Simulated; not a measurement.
MgZnO2: relaxation step by step

A trial structure of MgZnO2 was built thus: random cell by space group and Wyckoff sites (P4/mmm, No. 123). Lengths were set from tabulated atomic sizes, so they are only a guess.

```
Mg Zn O
1.0
     3.33401    0.00000    0.00000
     0.00000    3.33401    0.00000
     0.00000    0.00000    5.39337
Mg Zn O
1 1 2
Direct
  0.00000 0.00000 0.00000
  0.00000 0.00000 0.50000
  0.00000 0.00000 0.25406
  0.00000 0.00000 0.74594
```

Computed with DFT PBE, scalar-relativistic, plane waves, PAW. Cutoff 420 eV, Gaussian smearing, Γ-centred meshes. Cell and atoms relax first on a coarse mesh and then on a converged one. In between, the cell is made exact in the group found at 0.06 Å. The steps can't lower the symmetry of their start. No spin polarisation.

Steps on the 6×6×4 mesh (4 atoms, 24 steps). The free energy counts from the last step; some steps are skipped; the plane-wave basis is renewed at times, which shifts energy and pressure.

```
step  ΔF (meV/atom)  V (Å³/atom)  P (GPa)  largest force component (eV/Å)
   1         4705.2        14.99   158.68                          10.678
   3         1702.0        16.51    71.49                           0.756
   5          493.9        18.38    23.57                           0.289
   6          287.3        19.41     8.20                           0.112
   8          255.1        20.42     0.08                           0.044
  10          119.7        20.49     6.05                           0.486
  12           75.2        24.95    -0.12                           0.048
  13           75.5        25.02    -0.06                           0.019
  15           38.7        26.49     0.87                           0.017
  17           21.6        28.80     0.48                           0.004
  19           23.9        33.65    -0.24                           0.002
  20           19.7        32.54     0.08                           0.004
  22            6.9        33.62     0.26                           0.001
  24            0.0        36.18     0.20                           0.008
```

Steps on the 6×6×4 mesh (4 atoms, 22 steps). The free energy counts from the last step; some steps are skipped; the plane-wave basis is renewed at times, which shifts energy and pressure.

| step | ΔF (meV/atom) | V (Å³/atom) | P (GPa) | largest force component (eV/Å) |
| --- | --- | --- | --- | --- |
| 1 | 11.2 | 36.18 | 0.20 | 0.008 |
| 3 | 12.3 | 38.75 | -0.04 | 0.011 |
| 6 | 9.7 | 39.57 | -0.11 | 0.446 |
| 8 | 9.4 | 40.78 | 0.03 | 0.007 |
| 10 | 4.9 | 41.55 | 0.08 | 0.001 |
| 13 | 7.9 | 44.69 | 0.01 | 0.000 |
| 15 | 4.0 | 46.46 | 0.02 | 0.000 |
| 17 | 1.1 | 47.88 | 0.03 | 0.001 |
| 20 | 3.1 | 51.55 | 0.02 | 0.001 |
| 22 | 0.0 | 51.37 | 0.03 | 0.001 |

The relaxed structure, after a last relaxation on the converged mesh:

```
CELL_PARAMETERS angstrom
5.39894 0.00000 0.00000
0.00000 5.39894 0.00000
0.00000 0.00000 7.04994
ATOMIC_POSITIONS crystal
Mg 0.00000 0.00000 0.00000
Zn 0.00000 0.00000 0.50000
O 0.00000 0.00000 0.25365
O 0.00000 0.00000 0.74635
```

The symmetry stays P4/mmm (No. 123). The volume per atom grows by 242.8 %, from 15.0 to 51.4 Å³. The shortest distance goes from 1.33 Å (Zn–O) to 1.74 Å (Zn–O). The ratio c/a of the conventional cell changes by a factor of 0.81. The energy falls by about 4.7 eV/atom (the start's value is from the coarse mesh). Mg has 2 O at 1.79 Å; Zn has 2 O at 1.74 Å; O has 1 Zn at 1.74 Å and 1 Mg at 1.79 Å.

| Item | Value |
| --- | --- |
| Volume per atom | 51.4 Å³ |
| Density | 1.0 g/cm³ |
| Formation energy | −1.109 eV/atom |
| Gap on the 6×6×4 mesh of the 4-atom cell | 2.39 eV |

Energies over the elements count from the elements' standard structures at the same level (O₂ as a molecule), with no fitted energy shifts.

The last run used Gaussian smearing of 0.02 eV. No dispersion correction is applied, so the spacing and binding between layers, chains or molecules are poorly described. Kohn–Sham gaps at this level usually fall short of measured ones. Symmetry constrained the relaxation, so the result can be a saddle point. In all, the 4 runs took 4 min on 1 thread of Arm Neoverse V2, with other jobs on the host. Another cell of MgZnO2 relaxed alike, in P3m1 (a Materials Project cell), lies 0.92 eV/atom lower, so this cell isn't the stable form at this level.
